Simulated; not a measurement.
**YN: Eu on a Y site**

Level of theory: PBE+U (Eu 6 eV), collinear spin, scalar-relativistic; plane waves to 420 eV (PAW set soft_2), k-mesh 3×3×3. The host itself was relaxed with PBE.

The relaxed host crystal (Kohn–Sham gap 0.21 eV on this mesh):

```
Y N
1.0
     0.00000    2.45289    2.45289
     2.45289    0.00000    2.45289
     2.45289    2.45289    0.00000
Y N
1 1
Direct
  0.00000 0.00000 0.00000
  0.50000 0.50000 0.50000
```

Supercell of 32 atoms, rows of the matrix [[-1,3,-1],[3,-1,-1],[-1,-1,-1]] times the cell vectors; Eu on a Y site at (0.000, 0.000, 0.000) in fractions of the cell above. Atoms are relaxed at the host's cell.

Distances from the Eu atom (Å), by shell of the perfect crystal:

| shell | perfect crystal | relaxed, charge 0 |
| --- | --- | --- |
| 6 N | 2.45 | 2.48 |

```csv
charge,moment of the cell (μB),moment on Eu (μB),4f electrons on Eu,gap of the cell on the mesh (eV)
0,6.00,5.94,6.1,0.12
```

The moment on Eu matches Eu3+ (4f6) at charge 0.

No formation energy is given, since the elements' reference energies were found without the U used here.

Caveats: open f or d shells may hold a state above the lowest; small supercell, so energies and levels can be off by tenths of an eV; the atoms kept the symmetry of the start, so a distorted state could lie lower.

Wall time of the runs, where recorded: PBE cell relaxation (2 atoms), 1.3 s; PBE single point (32 atoms), 2.7 s; PBE+U relaxation (32 atoms), 52 s. They ran on 8 threads of Arm Neoverse V2. This isn't a like-for-like benchmark. The machines were shared, so the times are rough. The program was a development build.
